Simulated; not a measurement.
Sensitivity of the gradients in ZrSe₃ to the input

Cell: an entry of the Crystallography Open Database (COD), atoms as given.

```cif
data_ZrSe3
_symmetry_space_group_name_H-M 'P2_1/m'
_symmetry_Int_Tables_number 11
_cell_length_a 5.4100
_cell_length_b 3.7700
_cell_length_c 9.4500
_cell_angle_alpha 90.000
_cell_angle_beta 97.500
_cell_angle_gamma 90.000
loop_
_atom_site_label
_atom_site_type_symbol
_atom_site_symmetry_multiplicity
_atom_site_Wyckoff_symbol
_atom_site_fract_x
_atom_site_fract_y
_atom_site_fract_z
Zr Zr 2 e 0.7150 0.2500 0.3430
Se3 Se 2 e 0.8880 0.7500 0.1690
Se5 Se 2 e 0.4550 0.7500 0.1750
Se7 Se 2 e 0.7640 0.7500 0.5530
```

One atom of each set is listed.

Reference run. Method: Kohn–Sham DFT, PBE, plane waves and PAW, scalar-relativistic, 420 eV cutoff, Γ-centred 8×12×5 k-points, Fermi–Dirac smearing 0.02 eV.

(1) The input is changed as follows: `hamiltonian.xc`: pbe → lda. What happens to V_zz (10²¹ V/m²) and η?

## Answers

(1) 

```
site  V_zz reference  η reference  V_zz changed  η changed
  Zr           -0.54         0.96          0.43       0.70
 Se3            47.9         0.07          47.8       0.07
 Se5            47.5         0.07          47.4       0.07
 Se7            4.16         0.94          4.09       0.94
```

The largest change of V_zz along a kept axis is on Se3, from 47.9 to 47.8. In per cent, |V_zz| changes by -2 to 0 on Se (all sites that start above 0.5, bar those whose gradient vanishes or changes sign or whose main axis turns by over 40°). On Zr the largest principal value lies along another axis in the second run, so the two V_zz can't be compared directly. SCF iterations: 8 and 8.

On the reference run: The largest force is 0.4 eV/Å, so the atoms aren't at the calculated equilibrium and relaxing them would move these values. Without spin–orbit coupling (the program notes it for Zr) the gradients can shift by some per cent, and by up to a factor of two, as the program warns. With a gap of 0.4 eV on this mesh, the gradients can still move by some per cent as the k-mesh gets denser.

Time and hardware: of two timed runs behind this (inputs of 8 atoms), the shorter took 2.4 min of wall time and the longer 2.7 min, on one thread of Arm Neoverse V2. Launch command: `dft run input.yaml --threads 1 --pin off --max-ram 3072MiB --backend cpu --events-out ev --progress --plain --runs-dir out`. The hosts were shared with other jobs. The program was a development build.
